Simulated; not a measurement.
Crystal: RbAu.

```
CELL_PARAMETERS angstrom
4.09800 0.00000 0.00000
0.00000 4.09800 0.00000
0.00000 0.00000 4.09800
ATOMIC_POSITIONS crystal
Au 0.00000 0.00000 0.00000
Rb 0.50000 0.50000 0.50000
```

Base run:

```yaml
Program: an electronic-structure code
Functional: HSE06
Potentials_or_basis: built-in PAW
Cutoff: 420 eV
Density_cutoff: 1680 eV
k_mesh: 4 × 4 × 4
Occupations: fixed
Spin: no spin polarisation
```

Its results: band gap on the k mesh 0.34 eV, indirect (least direct gap 1.83 eV).

The run is repeated on the same cell with these changes: functional from HSE06 to PBE0; level from hse06 to pbe0. What comes out?

Band gap on the k mesh 0.92 eV, indirect (least direct gap 2.43 eV).

Caveats: spin-orbit coupling is left out, which moves the levels of the heavy elements.

Not every run made on this cell is shown here.

Timing: of two timed runs behind this (inputs of 2 atoms), the shorter took 11 s of wall time and the longer 16 s, on one NVIDIA H100 GPU, with 2 threads of AMD EPYC 7R13 (Zen 3). The hosts were shared, and the program was a development build.
